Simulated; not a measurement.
# TiPd (P4/mmm) in the unnamed code: convergence with smearing width

Aim: find how far smearing width must go before the results for TiPd settle, at LDA. This setting moves, with any that are tied to it; all else stays.

Everything below comes from runs of the unnamed code. Logs are shortened: lines on timing, memory, paths and dates and some standing lists are left out, and cuts for length are marked.

### 1 The structure

The structure is tetragonal, space group P4/mmm (No. 123). Conventional cell: a = 2.815 Å, b = 2.815 Å, c = 3.866 Å, α = 90.00°, β = 90.00°, γ = 90.00°. Pd (site symmetry 4/mmm) is surrounded by 8 Ti at 2.77 Å and 4 Pd at 2.81 Å. Ti (site symmetry 4/mmm) has 8 Pd at 2.77 Å and 4 Ti at 2.81 Å as nearest neighbours.

The cell comes from a database or a generator and needn't be the stable form of this composition.

### 2 With smearing width 0.3 eV

Contents of input.yaml:

```yaml
crystal:
  lattice:
    - [2.81470904, 0.0, 0.0]
    - [0.0, 2.81470904, 0.0]
    - [0.0, 0.0, 3.86576424]
  atoms:
    - { symbol: Pd, position: [0.5, 0.5, 0.5] }
    - { symbol: Ti, position: [0.0, 0.0, 0.0] }
hamiltonian:
  xc: lda
  pseudopotentials: { kind: paw, source: jth, xc_functional: pbe }
kpoints:
  mp_grid: { grid: [8, 8, 6] }
scf:
  occupations: { method: gaussian, width: 0.3 }
output:
  forces: true
  stress: true
  eigenvalues: true
```

Potentials or basis: JTH PAW.

Run with:

```bash
dft run input.yaml --threads 2 --pin off --max-ram 5632MiB --backend cpu --events-out ev --progress --plain --runs-dir out
```

The program printed:

```text
Warning: the checks of this Pd dataset prove no rule for summing its radial tables, as where they were carried onto another mesh than they were made on, and Gregory's rule is taken, under which a leading mesh point left out moves its sums only by what lay on the interval it spanned. That does not make them correct, and they differ from Quantum ESPRESSO's on this file; a re-export a fraction of a mesh step off can move them. hamiltonian.pseudopotentials.radial_quadrature: simpson_from_first_knot sums it by `pw.x`'s rule; on a PAW file no value gives `pw.x`'s numbers. What more to know: hamiltonian.pseudopotentials.radial_quadrature, in the input reference
Warning: the checks of this Ti dataset prove no rule for summing its radial tables, as where they were carried onto another mesh than they were made on, and Gregory's rule is taken, under which a leading mesh point left out moves its sums only by what lay on the interval it spanned. That does not make them correct, and they differ from Quantum ESPRESSO's on this file; a re-export a fraction of a mesh step off can move them. hamiltonian.pseudopotentials.radial_quadrature: simpson_from_first_knot sums it by `pw.x`'s rule; on a PAW file no value gives `pw.x`'s numbers. What more to know: hamiltonian.pseudopotentials.radial_quadrature, in the input reference
Warning: RAYON_NUM_THREADS=2 ignored (pool sized by the plan → 2); use --threads N
Engine: dft, aarch64-unknown-linux-gnu
Pseudopotentials: kind: paw
Pseudopotential: Pd, paw, valence charge 18, recommended cutoff 1110 eV (normal), Pd.paw
Pseudopotential: Ti, paw, valence charge 12, recommended cutoff 1230 eV (normal), Ti.paw
Functional definition: SPW92
  exchange = slater_x
  correlation = pw_c
Crystal: 2 atoms, lattice volume = 30.627 Å³
Basis set: ecut = 1230 eV, 2963 PW (Γ)
Bands: 19, of which v1, the nominal top of the filled ones, is band 15 counted from 1 (14 counted from 0)
Symmetry: 16 space group operations
Space group: P4/mmm (ITA 123), of the structure as read, at distance tolerance 3.1e-5 Å
k-points: 60 of 384
Non-local potential: Pd, projectors of the file, l = 0: 2, l = 1: 2, l = 2: 2
Non-local potential: Ti, projectors of the file, l = 0: 2, l = 1: 2, l = 2: 2
PAW form: soft (Blöchl's): semilocal exchange-correlation on the pseudo side does not see the compensation charge
PAW frozen core: Pd, regenerated for the run's functional, and the local potential with it (the file was generated under x = pbe(κ = 0.804, μ = 0.2195149727645171), c = pbe(β = 0.06672455060314922))
PAW frozen core: Ti, regenerated for the run's functional, and the local potential with it (the file was generated under x = pbe(κ = 0.804, μ = 0.2195149727645171), c = pbe(β = 0.06672455060314922))
PAW one-centre angular grid: Pd, 590 points (default); XC on 112 of its mesh's 942 points in the sphere
PAW one-centre angular grid: Ti, 590 points (default); XC on 64 Gauss nodes
Initial density: superposition of atomic densities (chi_scale 0.1, normalization cell, long waves kept (reshape's long-wave potential 0.00 eV rms))
Initial wavefunctions: pseudopotential atomic-orbital guess
Functional: x = slater, c = lda
SCF iter   1: F=—  HF=-9292.119657 eV  |F-HF|=—  |Δ(HF+E_count)|=         —  Δρ=1.65e-1  dr2=1.15e1  ethr=3.10e-3  ⟨swp⟩=9.1  Hψ=7203  notcnv=0
preconditioner: auto → none  [metal: Δε(μ)=0.048 eV  Ē_g=4.667 eV  σ=0.300 eV  W_gap=0.09  n_scr=6 (ndim 8)  ℏωp=25.1 eV  f_vac=0.000  D(μ)=2.02/eV (n_scr^D=20)  sad-step TF]
SCF iter   2: F=—  HF=-9290.585573 eV  |F-HF|=—  |Δ(HF+E_count)|=    1.53e0  Δρ=9.28e-2  dr2=4.34e0  ethr=3.10e-3  ⟨swp⟩=3.2  Hψ=2650  notcnv=0  defer=1
SCF iter   3: F=—  HF=-9289.895628 eV  |F-HF|=—  |Δ(HF+E_count)|=   6.90e-1  Δρ=1.70e-2  dr2=1.04e-1  ethr=3.10e-3  ⟨swp⟩=2.0  Hψ=1870  notcnv=0  defer=1
SCF iter   4: F=—  HF=-9289.874041 eV  |F-HF|=—  |Δ(HF+E_count)|=   2.16e-2  Δρ=5.19e-3  dr2=7.52e-3  ethr=3.47e-4  ⟨swp⟩=2.1  Hψ=1911  notcnv=0
SCF iter   5: F=—  HF=-9289.872507 eV  |F-HF|=—  |Δ(HF+E_count)|=   1.53e-3  Δρ=1.32e-3  dr2=2.98e-4  ethr=2.51e-5  ⟨swp⟩=2.2  Hψ=1763  notcnv=0
SCF iter   6: F=—  HF=-9289.872446 eV  |F-HF|=—  |Δ(HF+E_count)|=   6.11e-5  Δρ=1.70e-4  dr2=9.27e-6  ethr=9.93e-7  ⟨swp⟩=2.0  Hψ=1783  notcnv=0
SCF iter   7: F=—  HF=-9289.872448 eV  |F-HF|=—  |Δ(HF+E_count)|=   2.04e-6  Δρ=3.43e-5  dr2=1.86e-7  ethr=3.09e-8  ⟨swp⟩=2.1  Hψ=2045  notcnv=0
SCF iter   8: F=-9289.872448 eV  HF=-9289.872448 eV  |F-HF|=7.35e-9  |Δ(HF+E_count)|=   1.73e-8  Δρ=5.62e-6  dr2=8.43e-9  ethr=3.33e-10  ⟨swp⟩=7.5  Hψ=6075  notcnv=0
SCF 1 converged in 8 iterations: F = -9289.872448 eV  dr2 = 8.43e-9
SCF converged after 8 iterations
Free energy (F): -9289.872448 eV
Harris-Foulkes:  -9289.872448 eV  (|F-HF|=7.35e-9)
Internal energy: -9289.755654 eV  (E = F + TS)
E sigma→0 (E₀):  -9289.814051 eV
Entropy (-TS):   -0.116795 eV (-58.397 meV/atom)
Fermi energy:    19.614107 eV
--- Per-component energies (eV) ---
  E_band       = -241.294291
  E_kinetic    = 560.345772
  E_local      = -2098.721833  (includes V_loc(G=0)·N_el)
  E_nonlocal   = -191.685058
  E_hartree    = 741.819953
  E_xc         = -203.786495
  E_vxc        = -233.161365  (∫ρ·V_xc dr)
  E_paw        = -4254.577630  (= ΣΔE_a)
  E_vpaw       = 238.284495  (= ΣTr[D̂ρ^β])
  E_aug_tail   = 0.000000  (compensation charges beyond the density's cutoff)
  E_ewald      = -3844.147002
  E_core_change = 0.996638  (= ΣΔE_core)
  E_smearing   = -0.116795  (= −TS)
  E_closure    = 0.000000  (closes the sum)
  Σ components = -9289.872448   (vs F -9289.872448, Δ=0.00e0)
--- Forces (eV/Å), atoms counted from 1 ---
  atom   1  Pd     0.00000000    -0.00000000     0.00000000
  atom   2  Ti     0.00000000    -0.00000000     0.00000000
  max |Σ_I F_I| component: 6.31e-30 eV/Å
--- Stress (GPa, compression-positive) ---
       -8.174521       0.000000       0.000000
        0.000000      -8.174521       0.000000
        0.000000       0.000000      -9.438199
  P = ⅓ Tr σ = -8.5957 GPa (-85.957 kbar)
--- Band table (eV; the first three rows and the last of 60) ---
  k-point 0: bands = ["-65.3771", "-36.8285", "-31.2042", "-31.0211", "-31.0211", "-13.4418", "-13.0935", "-13.0935", "12.2894", "14.2684", "14.4341", "16.7018", "16.7018", "17.7814", "19.1409", "20.2373", "22.3377", "22.3377", "22.6026"]
  k-point 1: bands = ["-65.3771", "-36.8292", "-31.2031", "-31.0210", "-31.0210", "-13.4509", "-13.0941", "-13.0941", "12.6189", "14.4217", "14.5029", "16.7651", "16.7651", "17.7978", "18.9925", "19.7887", "21.8861", "22.0633", "22.0633"]
  k-point 2: bands = ["-65.3770", "-36.8306", "-31.2010", "-31.0208", "-31.0208", "-13.4692", "-13.0952", "-13.0952", "13.4429", "14.6526", "14.8590", "16.9039", "16.9039", "17.8311", "18.2774", "18.6886", "20.9310", "21.5508", "21.5508"]
  k-point 59: bands = ["-65.3502", "-36.7043", "-31.1746", "-31.1746", "-31.1731", "-13.5237", "-13.5237", "-13.3601", "14.6083", "15.4145", "15.4145", "17.2022", "17.4234", "18.5562", "18.5562", "18.7367", "21.6289", "23.4589", "28.0332"]
```

Run time: 4.8 s. Hardware: 2 threads of Arm Neoverse V2, shared host; peak memory 0.4 GiB.

What came out:

* Free energy: -9289.8724 eV
* Pressure: -8.6 GPa
* Band gap on the k mesh: none (metal or under the smearing width)

### 3 With smearing width 0.2 eV

Edit input.yaml of step 2 so:

```diff
@@ -14,3 +14,3 @@
 scf:
-  occupations: { method: gaussian, width: 0.3 }
+  occupations: { method: gaussian, width: 0.2 }
 output:
```

Potentials or basis: JTH PAW.

Run with:

```bash
dft run input.yaml --threads 2 --pin off --max-ram 5632MiB --backend cpu --events-out ev --progress --plain --runs-dir out
```

Run time: 4.8 s. Hardware: 2 threads of Arm Neoverse V2, shared host; peak memory 0.4 GiB.

Results:

```
Free energy            : -9289.8396 eV
Pressure               : -8.8 GPa
Band gap on the k mesh : none (metal or under the smearing width)
```

### 4 With smearing width 0.15 eV

Edit input.yaml of step 3 so:

```diff
@@ -14,3 +14,3 @@
 scf:
-  occupations: { method: gaussian, width: 0.2 }
+  occupations: { method: gaussian, width: 0.15 }
 output:
```

Run with:

```bash
dft run input.yaml --threads 2 --pin off --max-ram 5632MiB --backend cpu --events-out ev --progress --plain --runs-dir out
```

Run time: 4.8 s. Hardware: 2 threads of Arm Neoverse V2, shared host; peak memory 0.4 GiB.

What came out:

```yaml
Free_energy: -9289.8280 eV
Pressure: -8.9 GPa
Band_gap_on_the_k_mesh: none (metal or under the smearing width)
```

### 5 With smearing width 0.1 eV

Edit input.yaml of step 4 so:

```diff
@@ -14,3 +14,3 @@
 scf:
-  occupations: { method: gaussian, width: 0.15 }
+  occupations: { method: gaussian, width: 0.1 }
 output:
```

Run with:

```bash
dft run input.yaml --threads 2 --pin off --max-ram 5632MiB --backend cpu --events-out ev --progress --plain --runs-dir out
```

Run time: 4.9 s. Hardware: 2 threads of Arm Neoverse V2, shared host; peak memory 0.4 GiB.

Results:

- Free energy: -9289.8196 eV
- Pressure: -8.9 GPa
- Band gap on the k mesh: none (metal or under the smearing width)

### 6 With smearing width 0.05 eV

Edit input.yaml of step 5 so:

```diff
@@ -14,3 +14,3 @@
 scf:
-  occupations: { method: gaussian, width: 0.1 }
+  occupations: { method: gaussian, width: 0.05 }
 output:
```

Potentials or basis: JTH PAW.

Run with:

```bash
dft run input.yaml --threads 2 --pin off --max-ram 5632MiB --backend cpu --events-out ev --progress --plain --runs-dir out
```

Wall time 4.8 s (2 threads of Arm Neoverse V2, shared host); peak memory 0.4 GiB.

Results (log left out):

| Item | Value |
| --- | --- |
| Free energy | -9289.8142 eV |
| Pressure | -8.9 GPa |
| Band gap on the k mesh | none (metal or under the smearing width) |

### 7 With smearing width 0.025 eV

Edit input.yaml of step 6 so:

```diff
@@ -14,3 +14,3 @@
 scf:
-  occupations: { method: gaussian, width: 0.05 }
+  occupations: { method: gaussian, width: 0.025 }
 output:
```

Run with:

```bash
dft run input.yaml --threads 2 --pin off --max-ram 5632MiB --backend cpu --events-out ev --progress --plain --runs-dir out
```

Run time: 4.9 s. Hardware: 2 threads of Arm Neoverse V2, shared host; peak memory 0.4 GiB.

The run converged. Its results:

| Quantity | Value |
| --- | --- |
| Free energy | -9289.8128 eV |
| Pressure | -9.0 GPa |
| Band gap on the k mesh | none (metal or under the smearing width) |

### 8 With smearing width 0.01 eV

Edit input.yaml of step 7 so:

```diff
@@ -14,3 +14,3 @@
 scf:
-  occupations: { method: gaussian, width: 0.025 }
+  occupations: { method: gaussian, width: 0.01 }
 output:
```

Run with:

```bash
dft run input.yaml --threads 2 --pin off --max-ram 5632MiB --backend cpu --events-out ev --progress --plain --runs-dir out
```

Wall time 4.8 s (2 threads of Arm Neoverse V2, shared host); peak memory 0.4 GiB.

It converged, with:

```
Free energy            : -9289.8125 eV
Pressure               : -9.0 GPa
Band gap on the k mesh : none (metal or under the smearing width)
```

### 9 With smearing width 0.005 eV

Edit input.yaml of step 8 so:

```diff
@@ -14,3 +14,3 @@
 scf:
-  occupations: { method: gaussian, width: 0.01 }
+  occupations: { method: gaussian, width: 0.005 }
 output:
```

Potentials or basis: JTH PAW.

Run with:

```bash
dft run input.yaml --threads 2 --pin off --max-ram 5632MiB --backend cpu --events-out ev --progress --plain --runs-dir out
```

It took 5.4 s on 2 threads of Arm Neoverse V2, shared host; peak memory 0.4 GiB.

Results (log left out):

| Quantity | Value |
| --- | --- |
| Free energy | -9289.8125 eV |
| Pressure | -9.0 GPa |
| Band gap on the k mesh | none (metal or under the smearing width) |

### 10 Result

| smearing width | energy less the tightest run, at zero smearing (meV/atom) | pressure (GPa) | SCF cycles | CPU time (s) | peak memory (GiB) |
| --- | --- | --- | --- | --- | --- |
| 0.3 eV | -0.78 | -8.60 | 8 | 9.4 | 0.4 |
| 0.2 eV | -0.31 | -8.80 | 8 | 9.5 | 0.4 |
| 0.15 eV | -0.26 | -8.87 | 8 | 9.4 | 0.4 |
| 0.1 eV | -0.12 | -8.92 | 8 | 9.6 | 0.4 |
| 0.05 eV | 0.09 | -8.95 | 8 | 9.4 | 0.4 |
| 0.025 eV | 0.03 | -8.97 | 8 | 9.6 | 0.4 |
| 0.01 eV | 0.01 | -9.00 | 8 | 9.5 | 0.4 |
| 0.005 eV | 0.00 | -9.01 | 8 | 10 | 0.4 |

Against the tightest run, the energy stays within 1 meV/atom from 0.3 eV on; the pressure stays within 0.1 GPa from 0.1 eV on. Narrower smearing needs a denser k mesh, so at a fixed mesh the narrowest width isn't the most accurate. The tightest run that finished is the yardstick and may itself not be fully converged.
